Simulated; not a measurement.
Crystal: ZnAu.

```
Au Zn
1.0
     3.14700    0.00000    0.00000
     0.00000    3.14700    0.00000
     0.00000    0.00000    3.14700
Au Zn
1 1
Cartesian
  0.0000 0.0000 0.0000
  1.5735 1.5735 1.5735
```

Base run:

```yaml
Program: an electronic-structure code
Functional: PBE
Potentials_or_basis: all-electron LAPW, scalar-relativistic
Cutoff: 267 eV
Density_cutoff: 1068 eV
Basis_error_allowed: 0.001 eV/atom
k_mesh: 8 × 8 × 8
Occupations: fermi-dirac, width 0.05 eV
Spin: no spin polarisation
```

Its results: pressure 5.1 GPa.

The run is repeated on the same cell with these changes: functional from PBE to r2SCAN. What comes out?

Pressure 0.5 GPa.

Not every run made on this cell is shown here.

Of two timed runs behind this (inputs of 2 atoms), the shorter took 17 s of wall time and the longer 22 s, on one thread of AMD EPYC 7R13 (Zen 3). The hosts were shared, and the program was a development build.
